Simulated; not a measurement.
Cell and atoms are relaxed with the symmetry kept. Start:

```cif
data_structure
_symmetry_space_group_name_H-M 'I4/mmm'
_symmetry_Int_Tables_number 139
_cell_length_a 4.3876
_cell_length_b 4.3876
_cell_length_c 8.9304
_cell_angle_alpha 90.000
_cell_angle_beta 90.000
_cell_angle_gamma 90.000
_cell_volume 171.92
loop_
_atom_site_label
_atom_site_type_symbol
_atom_site_symmetry_multiplicity
_atom_site_Wyckoff_symbol
_atom_site_fract_x
_atom_site_fract_y
_atom_site_fract_z
_atom_site_occupancy
Al1 Al 2 a 0.00000 0.00000 0.00000 1
Cd1 Cd 4 d 0.00000 0.50000 0.25000 1
Cd2 Cd 2 b 0.50000 0.50000 0.00000 1
```

These are results of an electronic-structure code, DFT PBE, scalar-relativistic, plane waves, PAW, not measurements.

Cutoff 420 eV; k points 14×14×14 on the computed 4-atom cell (Γ-centred); Gaussian smearing, width 0.10 eV; no spin polarisation.

Problem. What does it relax to?

Solution. The volume increases by 0.04 Å³/atom to 21.53 Å³/atom, and the energy falls by 0.2 meV/atom. Final structure:
```cif
data_structure
_symmetry_space_group_name_H-M 'I4/mmm'
_symmetry_Int_Tables_number 139
_cell_length_a 4.4042
_cell_length_b 4.4042
_cell_length_c 8.8785
_cell_angle_alpha 90.000
_cell_angle_beta 90.000
_cell_angle_gamma 90.000
_cell_volume 172.22
loop_
_atom_site_label
_atom_site_type_symbol
_atom_site_symmetry_multiplicity
_atom_site_Wyckoff_symbol
_atom_site_fract_x
_atom_site_fract_y
_atom_site_fract_z
_atom_site_occupancy
Al1 Al 2 a 0.00000 0.00000 0.00000 1
Cd1 Cd 4 d 0.00000 0.50000 0.25000 1
Cd2 Cd 2 b 0.50000 0.50000 0.00000 1
```

The PBE cell relaxation behind this (4 atoms in its input) took 2.5 min (wall time) on one thread (processor not recorded). The program was a development build.
